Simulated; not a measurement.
# SiO2: the cost of one run

Method: DFT, PBE, plane-wave PAW, default files, scalar-relativistic, as far as a step names no other.

1 further run of the same task is left out (it didn't finish).

### Step 1. Starting point

Symmetry: Fmm2, No. 42, orthorhombic system. The conventional cell has a = 9.247 Å, b = 19.188 Å, c = 14.961 Å, α = 90.00°, β = 90.00°, γ = 90.00°. Si (site symmetry 1) is surrounded by 4 O at 1.60 to 1.62 Å. Si (site symmetry 1) is surrounded by 4 O at 1.60 to 1.61 Å. Around O (site symmetry 2) lie 2 Si at 1.62 Å. O (site symmetry 1) has 2 Si at 1.61 to 1.62 Å as nearest neighbours. O (site symmetry 1) has 2 Si at 1.60 to 1.61 Å as nearest neighbours. Around O (site symmetry 2) lie 2 Si at 1.61 Å. Only part of the 12 independent sites is listed.

Structure file:

```
CELL_PARAMETERS angstrom
0.00000 9.59422 7.48065
4.62356 0.00000 7.48065
4.62356 9.59422 0.00000
ATOMIC_POSITIONS crystal
Si 0.86988 0.85827 0.48750
Si 0.85827 0.86988 0.78435
Si 0.51250 0.21565 0.13012
Si 0.21565 0.51250 0.14173
Si 0.01031 0.30915 0.35130
Si 0.30915 0.01031 0.32923
Si 0.64870 0.67077 0.98969
Si 0.67077 0.64870 0.69085
Si 0.41387 0.58636 0.75030
Si 0.58636 0.41387 0.24947
Si 0.24970 0.75053 0.58613
Si 0.75053 0.24970 0.41364
O 0.39626 0.39626 0.10374
O 0.89626 0.89626 0.60374
O 0.14046 0.38188 0.18547
O 0.38188 0.14046 0.29218
O 0.81453 0.70782 0.85954
O 0.70782 0.81453 0.61812
O 0.50419 0.68807 0.72734
O 0.68807 0.50419 0.08041
O 0.27266 0.91959 0.49581
O 0.91959 0.27266 0.31193
O 0.80944 0.03898 0.42089
O 0.03898 0.80944 0.73069
O 0.57911 0.26931 0.19056
O 0.26931 0.57911 0.96102
O 0.62462 0.62462 0.87538
O 0.12462 0.12462 0.37538
O 0.85350 0.45962 0.54038
O 0.45962 0.85350 0.14650
O 0.30636 0.70405 0.69364
O 0.70405 0.30636 0.29595
O 0.05996 0.68777 0.31223
O 0.68777 0.05996 0.94004
O 0.57305 0.37977 0.62023
O 0.37977 0.57305 0.42695
```

### Step 2. First run, atoms as given

The input, input.yaml:

```yaml
crystal:
  lattice:
    - [0.0, 9.59421703, 7.48064519]
    - [4.62356133, 0.0, 7.48064519]
    - [4.62356133, 9.59421703, 0.0]
  atoms:
    - { symbol: Si, position: [0.86987884, 0.85827206, 0.48750052] }
    - { symbol: Si, position: [0.85827206, 0.86987884, 0.78434858] }
    - { symbol: Si, position: [0.51249948, 0.21565142, 0.13012116] }
    - { symbol: Si, position: [0.21565142, 0.51249948, 0.14172794] }
    - { symbol: Si, position: [0.01030939, 0.30915445, 0.35130448] }
    - { symbol: Si, position: [0.30915445, 0.01030939, 0.32923168] }
    - { symbol: Si, position: [0.64869552, 0.67076832, 0.98969061] }
    - { symbol: Si, position: [0.67076832, 0.64869552, 0.69084555] }
    - { symbol: Si, position: [0.41387207, 0.58636247, 0.75029774] }
    - { symbol: Si, position: [0.58636247, 0.41387207, 0.24946772] }
    - { symbol: Si, position: [0.24970226, 0.75053228, 0.58612793] }
    - { symbol: Si, position: [0.75053228, 0.24970226, 0.41363753] }
    - { symbol: O, position: [0.39625612, 0.39625612, 0.10374388] }
    - { symbol: O, position: [0.89625612, 0.89625612, 0.60374388] }
    - { symbol: O, position: [0.14046492, 0.38188068, 0.18547257] }
    - { symbol: O, position: [0.38188068, 0.14046492, 0.29218183] }
    - { symbol: O, position: [0.81452743, 0.70781817, 0.85953508] }
    - { symbol: O, position: [0.70781817, 0.81452743, 0.61811932] }
    - { symbol: O, position: [0.50418742, 0.6880661, 0.72733551] }
    - { symbol: O, position: [0.6880661, 0.50418742, 0.08041097] }
    - { symbol: O, position: [0.27266449, 0.91958903, 0.49581258] }
    - { symbol: O, position: [0.91958903, 0.27266449, 0.3119339] }
    - { symbol: O, position: [0.80944213, 0.03897892, 0.42088911] }
    - { symbol: O, position: [0.03897892, 0.80944213, 0.73068984] }
    - { symbol: O, position: [0.57911089, 0.26931016, 0.19055787] }
    - { symbol: O, position: [0.26931016, 0.57911089, 0.96102108] }
    - { symbol: O, position: [0.62461854, 0.62461854, 0.87538146] }
    - { symbol: O, position: [0.12461854, 0.12461854, 0.37538146] }
    - { symbol: O, position: [0.85350096, 0.45962412, 0.54037588] }
    - { symbol: O, position: [0.45962412, 0.85350096, 0.14649904] }
    - { symbol: O, position: [0.30635981, 0.70405391, 0.69364019] }
    - { symbol: O, position: [0.70405391, 0.30635981, 0.29594609] }
    - { symbol: O, position: [0.0599589, 0.68777027, 0.31222973] }
    - { symbol: O, position: [0.68777027, 0.0599589, 0.9400411] }
    - { symbol: O, position: [0.57305324, 0.37977258, 0.62022742] }
    - { symbol: O, position: [0.37977258, 0.57305324, 0.42694676] }
kpoints:
  mp_grid: { grid: [3, 3, 3] }
scf:
  occupations: { method: fermi_dirac, width: 0.02 }
hamiltonian:
  xc: pbe
  pseudopotentials: { kind: paw }
output:
  forces: true
  stress: true
  populations: true
  efg: { quadrupole_moments_barn: { O: -0.02558 }, contact_densities: true }
  write_density: true
  write_potential: true
  elf: true
  volumetric_format: npy
```

Started as:

```console
$ dft run input.yaml --threads 1 --pin off --max-ram 2560MiB --backend cpu --events-out ev --progress --plain --runs-dir out
```

Q: Estimate wall time and peak memory on 1 thread of Intel Xeon Platinum 8488C (Sapphire Rapids), shared host.

About 94 s, with a peak of 1.3 GiB.
